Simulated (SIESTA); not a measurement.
**SiO2 under changes of volume**

One of the cells (12.634 Å³/atom); the others are scaled copies at fixed shape and fractional positions:

```
Si O
1.0
     4.91656    0.00000    0.00000
    -2.45828    4.25786    0.00000
     0.00000    0.00000    5.43163
Si O
3 6
Cartesian
  2.3049 0.0000 3.6211
  1.3058 2.2618 0.0000
  -1.1524 1.9961 1.8105
  3.2409 0.6154 2.4561
  2.7632 2.4989 0.6455
  1.3708 1.1435 4.2666
  0.3049 1.7589 1.1650
  0.7826 3.6424 4.7861
  -1.0875 3.1144 2.9756
```

The cell comes from a database or a generator and needn't be the stable form of this composition.

| Property | Result |
| --- | --- |
| Program | SIESTA 5.4.2 |
| Functional | LDA |
| Potentials or basis | PseudoDojo 0.4 standard (LDA files) |
| Basis | DZP (energy shift 0.003 Ry) |
| Grid cutoff | 800 Ry |
| Energy shift | 0.003 Ry |
| k mesh | 4 × 4 × 4 |
| Occupations | fermi-dirac, width 0.05 eV |
| Spin | no spin polarisation |

```tsv
volume (Å³/atom)	energy over the lowest point (meV/atom)	pressure (GPa)	gap on the mesh (eV)	largest force (eV/Å)
11.876	?	?	?	?
12.129	9.73	7.3	6.22	0.717
12.381	1.67	3.0	6.06	0.471
12.634	0.00	-0.8	5.91	0.245
12.887	4.10	-4.3	5.74	0.073
13.139	13.41	-7.4	5.58	0.174
13.392	27.45	-10.3	5.41	0.348
```

Problem. What does the run at 11.876 Å³/atom give?

Solution. Energy over the lowest point 24.87 meV/atom; pressure 12.0 GPa; gap on the mesh 6.36 eV; largest force 0.986 eV/Å.

Worked out: A Birch-Murnaghan fit of order 3 (a polynomial in V^(-2/3)) to the other rows has its minimum at 12.58 Å³/atom with B0 = V·E''(V) = 187 GPa and B' = 4.1 at fixed shape and positions, which overstates the stiffness. It gives 24.93 meV/atom at 11.876 Å³/atom, against the run's 24.87, and -dE/dV = 12.0 GPa, against 12.0. A parabola through the other rows of the gap, of slope -7.01 eV per unit of ln V there, extrapolates to 6.37 eV, against the run's 6.36.

Energies are extrapolated to zero smearing.

Caveats: the basis of atomic orbitals isn't converged, which shifts pressures, moduli and gaps.

A mesh can miss the band edges.

Run times: 7 timed runs behind this (LDA single point; inputs of 9 atoms) needed 71 to 86 s of wall time each (median 78 s), on one thread of Arm Neoverse V2. Launch command of the longest: `siesta < SiO2.fdf > SiO2.out 2>&1`. The hosts were shared with other jobs, which can slow a run.
